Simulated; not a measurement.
**In2Au: the effect of target pressure**

In2Au:

```
CELL_PARAMETERS angstrom
0.00000 3.25100 3.25100
3.25100 0.00000 3.25100
3.25100 3.25100 0.00000
ATOMIC_POSITIONS crystal
Au 0.00000 0.00000 0.00000
In 0.75000 0.75000 0.75000
In 0.25000 0.25000 0.25000
```

Alike in all runs:

- Program: an electronic-structure code
- Task: relaxation of cell and atoms
- Functional: PBEsol
- Potentials or basis: built-in PAW
- Cutoff: 420 eV (not typed: the program's choice for these potentials)
- k mesh: 7 × 7 × 7
- Occupations: fermi-dirac, width 0.05 eV
- Spin: no spin polarisation

Each run relaxes the cell or the atoms first.

**Question.** One run gave: relaxed volume 23.46 Å³/atom. Which target pressure did it use?
A. 0 GPa
B. 30 GPa
C. 10 GPa
D. 5 GPa
E. 2 GPa

**Answer.** A.

| target pressure | relaxed volume (Å³/atom) |
| --- | --- |
| 0 GPa | 23.46 |
| 2 GPa | 22.75 |
| 5 GPa | 21.95 |
| 10 GPa | 20.96 |
| 20 GPa | 19.62 |
| 30 GPa | 18.67 |

Caveats: the plane-wave basis is chosen anew once the cell has moved, so the energies of steps on either side of that aren't comparable; the PAW data sets come from PBE, with cores solved anew for the run's functional, which leaves a small shift of forces and pressure; the volume moved by over 15 % (some runs).

Time and hardware: 6 timed runs behind this (PBEsol cell relaxation; inputs of 3 atoms) took 6.2 to 11 s of wall time each (median 8.3 s), on 2 threads of Arm Neoverse V1. Launch command: `dft run input.yaml --threads 2 --pin off --max-ram 5632MiB --backend cpu --events-out ev --progress --plain --runs-dir out`. The hosts were shared with other jobs. The program was a development build.
